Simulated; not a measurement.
Input of a run:

The input input.yaml:

```yaml
crystal:
  lattice:
    - [2.0327141219, 1.1735880455, 3.7165943]
    - [-2.0327141219, 1.1735880455, 3.7165943]
    - [0.0, -2.3471760909, 3.7165943]
  atoms:
    - { symbol: Sb, position: [0.77090159, 0.77090159, 0.77090159] }
    - { symbol: As, position: [0.22910041, 0.22910041, 0.22910041] }
kpoints:
  mp_grid: { grid: [8, 8, 8] }
scf:
  occupations: { method: gaussian, width: 0.05 }
hamiltonian:
  xc: pbe
  pseudopotentials: { kind: all_electron, lapw: { basis_error: 0.001 } }
output:
  forces: true
  stress: true
  eigenvalues: true
```

Potentials or basis: all-electron LAPW, scalar-relativistic.

Command:

```sh
$ dft run input.yaml --threads 1 --pin off --max-ram 3072MiB --backend cpu --events-out ev --progress --plain --runs-dir out
```

Task: Predict the band gap on the k mesh.

Result: None (metal or under the smearing width).

Task: Predict the largest force.

Result: 0.161 eV/Å.

Task: What does it give for the pressure?

Result: 1.2 GPa.

Forces in eV/Å, atoms in the order of the input:
```
Sb   0.000  0.000 -0.161
As   0.000  0.000  0.161
```

The run has no spin-orbit coupling, so splittings on Sb are missing.

Cost: the PBE single point behind this (2 atoms in its input) took 58 s on one thread of Intel Xeon at 2.5 GHz (Skylake/Cascade Lake), with a peak memory of 0.39 GiB. The host was shared with other jobs. The program was a development build.
